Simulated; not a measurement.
A calculation with the program of RbCl (ASE script, structure from a POSCAR):

File run.py:

```python
import json

import ase.io
import numpy as np

import dft as az

atoms = ase.io.read("POSCAR", format="vasp")

calculation = (
    az.Crystal.from_ase(atoms)
    .calculation()
    .kpoints(4, 4, 4)
    .functional(exchange="pbe", correlation="pbe", exact_fraction=0.25, screening=0.3)
    .pseudopotentials(kind="paw")
    .occupations(method="fermi_dirac", width=0.1)
    .density()
    .potential()
    .output_files(volumetric_format="npy")
    .electron_localization_function()
    .electric_field_gradient()
    .forces()
    .stress()
    .band_table(publish=True)
)
outcome = calculation.run(threads=2, events_out="events.jsonl")

report = outcome.report
for line in open("events.jsonl"):
    event = json.loads(line)
    if event["event"] == "scf_iter":
        d = event["data"]
        print(f"SCF {d['iter']:3d}  HF = {d['harris_foulkes_ev']:.6f} eV  dr2 = {d['dr2_ev']:.2e} eV")
    elif event["event"] in ("relax_step", "md_step"):
        d = event["data"]
        print(f"{event['event']} {d['step']:3d}  E = {d['lagrangian_ev']:.6f} eV")
np.set_printoptions(precision=5, suppress=True, linewidth=110)
print("converged:", report["converged"], "after", report["n_iterations"], "iterations")
print(f"free energy {report['free_energy_ev']:.6f} eV, Fermi level {report['fermi_energy_ev']:.4f} eV")
for key in ("band_edges_ev", "magnetization_mub", "site_moments_mub", "site_moments_nc_mub", "forces_ev_ang",
                "stress_gpa", "kpoints_frac", "eigenvalues_ev"):
    if report.get(key) is not None:
        print(key, np.array(report[key]), sep="\n")
```

POSCAR

```
RbCl
1.0
    3.9877655354      0.0000000000      0.0000000000
    0.0000000000      3.9877655354      0.0000000000
    0.0000000000      0.0000000000      3.9877655354
Rb Cl
1 1
Direct
    0.0000000000      0.0000000000      0.0000000000
    0.5000000000      0.5000000000      0.5000000000
```

Potentials or basis: built-in PAW.

Launch:

```console
$ python run.py
```

The cell isn't the ideal one: volume scaled by 1.04.

Measurements of this composition are mostly on another form, of space group No. 225.

Question: Write the same calculation in another form: native input, structure typed inline.

Answer: As run:

input.yaml

```yaml
crystal:
  lattice:
    - [3.9877655354, 0.0, 0.0]
    - [0.0, 3.9877655354, 0.0]
    - [0.0, 0.0, 3.9877655354]
  atoms:
    - { symbol: Rb, position: [0.0, 0.0, 0.0] }
    - { symbol: Cl, position: [0.5, 0.5, 0.5] }
hamiltonian:
  xc: { exchange: pbe, correlation: pbe, exx: { coeff: 0.25, omega: 0.3 } }
  pseudopotentials: { kind: paw }
kpoints:
  mp_grid: { grid: [4, 4, 4] }
scf:
  occupations: { method: fermi_dirac, width: 0.1 }
output:
  forces: true
  stress: true
  eigenvalues: true
  efg: {}
```

Potentials or basis: built-in PAW.

Run with:

```bash
$ dft run input.yaml --threads 2 --pin off --max-ram 5120MiB --backend cpu --events-out ev --progress --plain --runs-dir out
```

Both were run:

|  | ASE script, structure from a POSCAR | native input, structure typed inline |
| --- | --- | --- |
| Pressure | -0.2 GPa | -0.2 GPa |
| Band gap on the k mesh | 5.88 eV, indirect (least direct gap 5.98 eV) | 5.88 eV, indirect (least direct gap 5.98 eV) |

Keys that steer only the numerical path or the files written may differ.

Caveat: the PAW data sets come from PBE, with cores solved anew for the run's functional, which leaves a small shift of forces and pressure; the thresholds are loose for stress.

Time and hardware: of two timed runs behind this (inputs of 2 atoms), the shorter took 14 s of wall time and the longer 16 s, on 2 threads of Arm Neoverse N1. The hosts were shared, and the program was a development build.
